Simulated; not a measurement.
# BaO (Fm-3m) in the unnamed code: further runs

The runs below take BaO through single point, with PBE, HSE06, PBE0.

Program: the unnamed code. These are calculated values, not measurements. Logs are shortened: lines on timing, memory, paths and dates and some standing lists are left out, and cuts for length are marked.

## 1. Starting point

It takes space group Fm-3m (No. 225, cubic). Conventional cell: a = 5.500 Å, b = 5.500 Å, c = 5.500 Å, α = 90.00°, β = 90.00°, γ = 90.00°. Around Ba (site symmetry m-3m) lie 6 O at 2.75 Å. Around O (site symmetry m-3m) lie 6 Ba at 2.75 Å.

## 2. Single point, PBE

input.yaml

```yaml
crystal:
  lattice:
    - [0.0, 2.75, 2.75]
    - [2.75, 0.0, 2.75]
    - [2.75, 2.75, 0.0]
  atoms:
    - { symbol: Ba, position: [0.0, 0.0, 0.0] }
    - { symbol: O, position: [0.5, 0.5, 0.5] }
kpoints:
  mp_grid: { grid: [4, 4, 4] }
scf:
  occupations: { method: fermi_dirac, width: 0.05 }
hamiltonian:
  xc: pbe
  pseudopotentials: { kind: all_electron, datasets: crystal }
output:
  forces: true
  stress: true
  eigenvalues: true
```

Potentials or basis: all-electron PAW datasets made for the crystal.

Launch:

```sh
$ dft run input.yaml --threads 1 --pin off --max-ram 3072MiB --backend cpu --events-out ev --progress --plain --runs-dir out
```

The log of the run:

```text
Warning: RAYON_NUM_THREADS=1 ignored (pool sized by the plan → 1); use --threads N
hamiltonian.pseudopotentials.datasets: crystal makes datasets for this crystal and solves the spheres of its atoms anew in each pass: cutoff 320.0 eV, the density's 1280.0 eV; for an error of 0.50 meV an atom under PBE, 1.0 meV for the cell; an energy difference from a run of another recipe may be off by several times the error for the cell, under r2SCAN by more, where some 0.1 meV an atom stays at smaller errors; O in spheres of 1.371 Å, 6 of its electrons in bands; Ba in spheres of 1.376 Å, 10 of its electrons in bands
Engine: dft, x86_64-unknown-linux-gnu
Pseudopotentials: kind: all_electron
Pseudopotential: Ba, paw, valence charge 10, recommended cutoff 320 eV (normal), crystal/all_electron/pbe/scalar/gaussian/Ba, Koelling and Harmon's equation, gaussian nucleus
Pseudopotential: O, paw, valence charge 6, recommended cutoff 320 eV (normal), crystal/all_electron/pbe/scalar/gaussian/O, Koelling and Harmon's equation, gaussian nucleus
Functional definition: PBE
  parameter kappa = 0.804
  parameter beta = 0.06672455060314922
  exchange = pbe_x(kappa = kappa, mu = beta*pi^2/3)
  correlation = pbe_c(beta = beta)
Crystal: 2 atoms, lattice volume = 41.594 Å³
Basis set: ecut = 320 eV, 537 PW (Γ), exchange–correlation on 48×48×48 points (8 copies of the dense FFT grid, shifted against one another)
Bands: 12, of which v1, the nominal top of the filled ones, is band 8 counted from 1 (7 counted from 0)
Symmetry: 48 space group operations
Space group: Fm-3m (ITA 225), of the structure as read, at distance tolerance 3.5e-5 Å
k-points: 8 of 64
Non-local potential: Ba, projectors of the file, l = 0: 2, l = 1: 2, l = 2: 2, l = 3: 2
Non-local potential: O, projectors of the file, l = 0: 2, l = 1: 2
PAW form: soft (Blöchl's): semilocal exchange-correlation on the pseudo side does not see the compensation charge
PAW one-centre angular grid: Ba, 194 points (default); XC on its mesh's 1851 points in the sphere
PAW one-centre angular grid: O, 110 points (default); XC on its mesh's 2049 points in the sphere
Initial density: superposition of atomic densities (neutral atoms: chi_scale 0, normalization atom)
Initial wavefunctions: pseudopotential atomic-orbital guess
Functional: x = pbe(κ = 0.804, μ = 0.2195149727645171), c = pbe(β = 0.06672455060314922)
iter 1 solved again at ethr=5.62e-2 eV; its pass at ethr=1.00e-1 eV (dr2=8.99e0 eV) is discarded
SCF iter   1: F=—  HF=-223425.812661 eV  |F-HF|=—  |Δ(HF+E_count)|=         —  Δρ=1.21e-1  dr2=9.01e0  ethr=5.62e-2  ⟨swp⟩=2.8  Hψ=551  notcnv=0
preconditioner: auto → none  [insulator: Δε(μ)=5.088 eV  Ē_g=16.826 eV  σ=0.050 eV  W_gap=1.00  n_scr=14 (ndim 8)  ℏωp=23.0 eV  f_vac=0.000  D(μ)=0.00/eV (n_scr^D=0)  ε∞_Penn≈2.9]
SCF iter   2: F=—  HF=-223425.582000 eV  |F-HF|=—  |Δ(HF+E_count)|=   2.31e-1  Δρ=1.43e-1  dr2=1.01e1  ethr=5.62e-2  ⟨swp⟩=4.5  Hψ=288  notcnv=0  defer=2
iter 3 solved again at ethr=1.58e-3 eV; its pass at ethr=5.62e-2 eV (dr2=2.53e-1 eV) is discarded
SCF iter   3: F=—  HF=-223423.216948 eV  |F-HF|=—  |Δ(HF+E_count)|=    2.37e0  Δρ=1.85e-2  dr2=2.61e-1  ethr=1.58e-3  ⟨swp⟩=3.1  Hψ=453  notcnv=0  defer=1
SCF iter   4: F=—  HF=-223423.435414 eV  |F-HF|=—  |Δ(HF+E_count)|=   2.18e-1  Δρ=3.97e-2  dr2=9.59e-1  ethr=1.58e-3  ⟨swp⟩=4.5  Hψ=307  notcnv=0  defer=2  recentre
SCF iter   5: F=—  HF=-223423.210726 eV  |F-HF|=—  |Δ(HF+E_count)|=   2.25e-1  Δρ=6.13e-3  dr2=1.02e-2  ethr=1.58e-3  ⟨swp⟩=4.4  Hψ=283  notcnv=0  defer=1
SCF iter   6: F=—  HF=-223423.220495 eV  |F-HF|=—  |Δ(HF+E_count)|=   9.77e-3  Δρ=5.45e-3  dr2=1.50e-2  ethr=6.36e-5  ⟨swp⟩=3.8  Hψ=276  notcnv=0
SCF iter   7: F=—  HF=-223423.218078 eV  |F-HF|=—  |Δ(HF+E_count)|=   2.42e-3  Δρ=2.90e-3  dr2=5.45e-3  ethr=6.36e-5  ⟨swp⟩=2.1  Hψ=183  notcnv=0
SCF iter   8: F=—  HF=-223423.217299 eV  |F-HF|=—  |Δ(HF+E_count)|=   7.79e-4  Δρ=2.28e-4  dr2=2.58e-5  ethr=3.41e-5  ⟨swp⟩=3.5  Hψ=192  notcnv=0  defer=1
SCF iter   9: F=—  HF=-223423.217323 eV  |F-HF|=—  |Δ(HF+E_count)|=   2.40e-5  Δρ=1.16e-4  dr2=4.64e-6  ethr=1.61e-7  ⟨swp⟩=4.1  Hψ=328  notcnv=0
SCF iter  10: F=—  HF=-223423.217322 eV  |F-HF|=—  |Δ(HF+E_count)|=   9.02e-7  Δρ=6.81e-5  dr2=3.18e-6  ethr=2.90e-8  ⟨swp⟩=3.0  Hψ=195  notcnv=0
SCF iter  11: F=—  HF=-223423.217321 eV  |F-HF|=—  |Δ(HF+E_count)|=   6.38e-7  Δρ=1.55e-5  dr2=1.16e-7  ethr=1.99e-8  ⟨swp⟩=3.2  Hψ=184  notcnv=0
SCF iter  12: F=-223423.217321 eV  HF=-223423.217321 eV  |F-HF|=1.72e-8  |Δ(HF+E_count)|=   8.64e-9  Δρ=6.62e-6  dr2=2.05e-8  ethr=7.25e-10  ⟨swp⟩=3.2  Hψ=201  notcnv=0
SCF 1 converged in 12 iterations: F = -223423.217322 eV  dr2 = 2.05e-8
  Residual-converged pass: ⟨swp⟩=5.0  Hψ=314  notcnv=0  max |occ|·‖R‖ = 5.2e-6 eV (tolerance 5.3e-6 eV)  dr2=2.10e-8  dr2_onsite=1.21e-8  max |Δocc| = 3.1e-15
SCF converged after 12 iterations
Free energy (F): -223423.217322 eV
Harris-Foulkes:  -223423.217322 eV  (|F-HF|=1.72e-8)
Internal energy: -223423.217322 eV  (E = F + TS)
E sigma→0 (E₀):  -223423.217322 eV
Past the cutoff: the bands carry plane waves up to 1.75 times it, of which those up to 1.5 times it add -0.000087 eV an atom, each by itself; the spheres take 0.000045 eV an atom off the energy for waves past 1.75 times it
By the cutoff:   a pressure is off by up to 0.004 GPa (1.2 times the spheres' own share and the shells' term, over an atom's volume, and 0.004 GPa: a bound that held against runs at twice the plane waves)
Past the cutoffs: a stress includes 0.0008 GPa for waves and charges beyond them, in addition to the slope of what the spheres take
In the spheres:  the bands' charges fall short by 2.0e-6 e at most (sound up to 1e-3)
Fermi energy:    12.673565 eV
--- Per-component energies (eV) ---
  E_band       = 34.403098
  E_kinetic    = 272.725806
  E_local      = -291.031915  (includes V_loc(G=0)·N_el)
  E_nonlocal   = -85.525281
  E_hartree    = 179.459620
  E_xc         = -170.080389
  E_vxc        = -213.496721  (∫ρ·V_xc dr)
  E_paw        = -223857.978655  (= ΣΔE_a)
  E_vpaw       = -1523.836935  (= ΣTr[D̂ρ^β])
  E_ewald      = -987.434990
  E_smearing   = -0.000000  (= −TS)
  E_closure    = 1516.648483  (closes the sum)
  Σ components = -223423.217322   (vs F -223423.217322, Δ=0.00e0)
  The terms above E_closure are by the made datasets' own strengths, without shells solved beside the bands.
--- Forces (eV/Å), atoms counted from 1 ---
  atom   1  Ba    -0.00000000     0.00000000     0.00000000
  atom   2  O      0.00000000    -0.00000000    -0.00000000
  max |Σ_I F_I| component: 2.89e-30 eV/Å
--- Stress (GPa, compression-positive) ---
        3.044902       0.000000       0.000000
       -0.000000       3.044902       0.000000
        0.000000       0.000000       3.044902
  P = ⅓ Tr σ = 3.0449 GPa (30.449 kbar)
--- Band table (eV; the first three rows and the last of 8) ---
  k-point 0: bands = ["-14.1353", "-3.3900", "1.3904", "1.3904", "1.3904", "11.1772", "11.1772", "11.1772", "15.3757", "16.4164"]
  k-point 1: bands = ["-13.9974", "-3.7789", "1.2605", "1.3270", "1.3270", "10.2791", "10.5962", "10.5962", "16.0598", "17.4192"]
  k-point 2: bands = ["-13.8516", "-4.1705", "1.1466", "1.2662", "1.2662", "9.6279", "10.1176", "10.1176", "16.6710", "18.9542"]
  k-point 7: bands = ["-13.7712", "-3.8001", "0.2589", "0.2589", "1.3152", "10.2519", "11.4564", "11.4564", "16.2089", "16.2089"]
```

Wall time 2.4 s (1 thread of Intel Xeon 6975P-C (Granite Rapids), shared host); peak memory 0.43 GiB.

What came out:

```
Free energy            : -223423.2173 eV
Pressure               : 3.0 GPa
Band gap on the k mesh : 1.96 eV, direct
```

Caveat: the k mesh is coarse (spacing up to 0.49 Å⁻¹), so the values aren't converged; spin-orbit coupling is left out, which moves the levels of the heavy elements.

## 3. Single point, HSE06

Edit input.yaml of step 2 so:

```diff
@@ -13,3 +13,3 @@
 hamiltonian:
-  xc: pbe
+  xc: hse06
   pseudopotentials: { kind: all_electron, datasets: crystal }
@@ -18,2 +18 @@
   stress: true
-  eigenvalues: true
```

Potentials or basis: all-electron PAW datasets made for the crystal.

Launch:

```sh
$ dft run input.yaml --threads 1 --pin off --max-ram 3072MiB --backend cpu --events-out ev --progress --plain --runs-dir out
```

The log of the run:

```text
Warning: RAYON_NUM_THREADS=1 ignored (pool sized by the plan → 1); use --threads N
hamiltonian.pseudopotentials.datasets: crystal makes datasets for this crystal and solves the spheres of its atoms anew in each pass: cutoff 360.0 eV, the density's 1440.0 eV;, for an error of 0.50 meV an atom under PBE, 1.0 meV for the cell; an energy difference from a run of another recipe may be off by several times the error for the cell, under r2SCAN by more, where some 0.1 meV an atom stays at smaller errors; O in spheres of 1.371 Å, 6 of its electrons in bands; Ba in spheres of 1.376 Å, 10 of its electrons in bands
[... 2 set-up lines as earlier in the session ...]
Pseudopotential: Ba, paw, valence charge 10, recommended cutoff 360 eV (normal), crystal/all_electron/pbe/scalar/gaussian/Ba, Koelling and Harmon's equation, gaussian nucleus
Pseudopotential: O, paw, valence charge 6, recommended cutoff 360 eV (normal), crystal/all_electron/pbe/scalar/gaussian/O, Koelling and Harmon's equation, gaussian nucleus
Functional definition: HSE06
  parameter a = 0.25
  parameter omega = 0.11/bohr
  exchange = pbe_x - a*pbe_x_sr(omega) + a*exact_x_sr(omega)
  correlation = pbe_c
Crystal: 2 atoms, lattice volume = 41.594 Å³
Basis set: ecut = 360 eV, 645 PW (Γ), exchange–correlation on 50×50×50 points (8 copies of the dense FFT grid, shifted against one another)
Bands: 12, of which v1, the nominal top of the filled ones, is band 8 counted from 1 (7 counted from 0)
[... 2 set-up lines as earlier in the session ...]
k-points: 8 of 64
[... 7 set-up lines as earlier in the session ...]
Functional: x = pbe(κ = 0.804, μ = 0.2195149727645171) + 0.25 (exact − pbe) at short range (hse, ω = 0.20786987370883472 Å⁻¹), c = pbe(β = 0.06672455060314922); HSE06 as pw.x's `hse` composes it (authors' and Libxc's form: `xc: wpbeh`)
iter 1 solved again at ethr=5.60e-2 eV; its pass at ethr=1.00e-1 eV (dr2=8.97e0 eV) is discarded
[... 12 lines left out ...]
SCF iter  10: F=—  HF=-223421.400213 eV  |F-HF|=—  |Δ(HF+E_count)|=   4.65e-3  Δρ=1.08e-3  dr2=7.71e-4  ethr=4.70e-6  ⟨swp⟩=4.6  Hψ=341  notcnv=0  defer=1
SCF iter  11: F=—  HF=-223421.400109 eV  |F-HF|=—  |Δ(HF+E_count)|=   1.03e-4  Δρ=1.78e-4  dr2=7.85e-6  ethr=4.70e-6  ⟨swp⟩=3.6  Hψ=283  notcnv=0  defer=1
SCF iter  12: F=—  HF=-223421.400212 eV  |F-HF|=—  |Δ(HF+E_count)|=   1.02e-4  Δρ=1.00e-4  dr2=1.02e-6  ethr=4.91e-8  ⟨swp⟩=4.1  Hψ=247  notcnv=0  defer=1
SCF iter  13: F=—  HF=-223421.400207 eV  |F-HF|=—  |Δ(HF+E_count)|=   4.89e-6  Δρ=1.92e-5  dr2=1.02e-7  ethr=6.40e-9  ⟨swp⟩=3.1  Hψ=178  notcnv=0  defer=1
SCF iter  14: F=-223421.400204 eV  HF=-223421.400204 eV  |F-HF|=8.56e-9  |Δ(HF+E_count)|=   3.14e-6  Δρ=5.68e-6  dr2=1.41e-8  ethr=6.36e-10  ⟨swp⟩=3.6  Hψ=220  notcnv=0  defer=1
SCF 1 converged in 14 iterations: F = -223421.400203 eV  dr2 = 1.41e-8
  Residual-converged pass: ⟨swp⟩=4.8  Hψ=296  notcnv=0  max |occ|·‖R‖ = 5.3e-6 eV (tolerance 5.3e-6 eV)  dr2=1.77e-8  dr2_onsite=5.89e-9  max |Δocc| = 4.6e-18
hybrid outer 1: dexx = +1.085e-10 eV
hybrid SCF converged: 1 outer / 14 inner (+0 warm-up), last move |dexx| = 1.09e-10 eV
Stability not checked: this state was not tested for a lower state beside it, because the functional holds exact exchange (a hybrid, or Hartree-Fock), whose exchange loop this test does not read (fock_operator; see scf.lower_state_search)
Free energy (F): -223421.400203 eV
Harris-Foulkes:  -223421.400203 eV  (|F-HF|=8.56e-9)
Internal energy: -223421.400203 eV  (E = F + TS)
E sigma→0 (E₀):  -223421.400203 eV
Past the cutoff: the bands carry plane waves up to 1.75 times it, of which those up to 1.5 times it add -0.000091 eV an atom, each by itself; the spheres take 0.000041 eV an atom off the energy for waves past 1.75 times it
Past the cutoffs: a stress includes 0.0006 GPa for waves and charges beyond them, in addition to the slope of what the spheres take
In the spheres:  the bands' charges fall short by 4.9e-6 e at most (sound up to 1e-3)
Fermi energy:    12.359398 eV
--- Per-component energies (eV) ---
  E_band       = 10.178555
  E_kinetic    = 273.482330
  E_local      = -292.175974  (includes V_loc(G=0)·N_el)
  E_nonlocal   = -86.723336
  E_hartree    = 181.297409
  E_xc         = -137.525653
  E_vxc        = -170.844560  (∫ρ·V_xc dr)
  E_exx        = -38.353931  (= α·E_x^exact, valence–valence)
  E_paw        = -223816.272946  (= ΣΔE_a)
  E_vpaw       = -1481.756348  (= ΣTr[D̂ρ^β])
  E_ewald      = -987.434990
  E_smearing   = -0.000000  (= −TS)
  E_closure    = 1482.306889  (closes the sum)
  Σ components = -223421.400203   (vs F -223421.400203, Δ=0.00e0)
  The terms above E_closure are by the made datasets' own strengths, without shells solved beside the bands.
--- Forces (eV/Å), atoms counted from 1 ---
  atom   1  Ba    -0.00000000    -0.00000000     0.00000000
  atom   2  O     -0.00000000    -0.00000000     0.00000000
  max |Σ_I F_I| component: 1.57e-16 eV/Å
--- Stress (GPa, compression-positive) ---
        1.355095       0.000000      -0.000000
        0.000000       1.355095      -0.000000
       -0.000000       0.000000       1.355095
  P = ⅓ Tr σ = 1.3551 GPa (13.551 kbar)
--- Band table (eV; the first three rows and the last of 8) ---
  k-point 0: bands = ["-16.5906", "-5.8483", "0.0387", "0.0387", "0.0387", "10.1749", "10.1749", "10.1749", "15.7675"]
  k-point 1: bands = ["-16.4358", "-6.2283", "-0.1181", "-0.0201", "-0.0201", "9.2648", "9.5578", "9.5578", "16.5206"]
  k-point 2: bands = ["-16.2713", "-6.6157", "-0.2594", "-0.0765", "-0.0765", "8.5782", "9.0389", "9.0389", "17.1566"]
  k-point 7: bands = ["-16.1835", "-6.2755", "-1.1827", "-1.1827", "-0.0474", "9.1782", "10.4951", "10.4951", "16.6811"]
```

It took 20 s on 1 thread of Intel Xeon 6975P-C (Granite Rapids), shared host; peak memory 0.72 GiB.

What came out:

```
Free energy            : -223421.4002 eV
Pressure               : 1.4 GPa
Band gap on the k mesh : 3.24 eV, direct
```

Levels at points of the mesh, in eV from the valence-band top:
```csv
k point,band 5,band 6,band 7,band 8,band 9
"(0.00, 0.00, 0.00)",-10.70,-0.57,-0.57,-0.57,5.03
"(0.00, 0.00, -0.50)",-10.82,-2.16,-1.70,-1.70,6.42
"(0.00, -0.50, -0.50)",-11.38,-0.28,-0.28,0.00,3.24
```

Caveat: the k mesh is coarse (spacing up to 0.49 Å⁻¹), so the values aren't converged, least of all with exact exchange; spin-orbit coupling is left out, which moves the levels of the heavy elements.

## 4. Single point, PBE0

Edit input.yaml of step 3 so:

```diff
@@ -13,3 +13,3 @@
 hamiltonian:
-  xc: hse06
+  xc: pbe0
   pseudopotentials: { kind: all_electron, datasets: crystal }
```

Launch:

```sh
$ dft run input.yaml --threads 1 --pin off --max-ram 3072MiB --backend cpu --events-out ev --progress --plain --runs-dir out
```

It took 18 s on 1 thread of Intel Xeon 6975P-C (Granite Rapids), shared host; peak memory 0.75 GiB.

The run converged. Its results:

- Free energy: -223420.4617 eV
- Pressure: 1.3 GPa
- Band gap on the k mesh: 3.97 eV, direct

Levels at points of the mesh, in eV from the valence-band top:
| k point | band 4 | band 5 | band 6 | band 7 | band 8 | band 9 |
| --- | --- | --- | --- | --- | --- | --- |
| (0.00, 0.00, 0.00) | -10.71 | -10.71 | -0.56 | -0.56 | -0.56 | 5.74 |
| (0.00, 0.00, -0.50) | -10.83 | -10.83 | -2.20 | -1.72 | -1.72 | 7.18 |
| (0.00, -0.50, -0.50) | -11.39 | -11.39 | -0.28 | -0.28 | 0.00 | 3.97 |

Caveat: the k mesh is coarse (spacing up to 0.49 Å⁻¹), so the values aren't converged, least of all with exact exchange; spin-orbit coupling is left out, which moves the levels of the heavy elements.

## 5. Overview

| level | cutoff (eV) | gap on the mesh (eV) | pressure (GPa) |
| --- | --- | --- | --- |
| PBE | 320 | 1.96 | 3.0 |
| HSE06 | 360 | 3.24 | 1.4 |
| PBE0 | 360 | 3.97 | 1.3 |

Alike in all rows: task single point; potentials or basis all-electron PAW datasets made for the crystal; no spin polarisation; cell as given; k mesh 4 × 4 × 4; smearing fermi-dirac 0.05 eV; the mesh is coarse, so values aren't converged.

Caveats: all runs use coarse meshes; spin-orbit coupling is left out, which moves the levels of the heavy elements.

Compare energies only between runs with the same functional and basis.
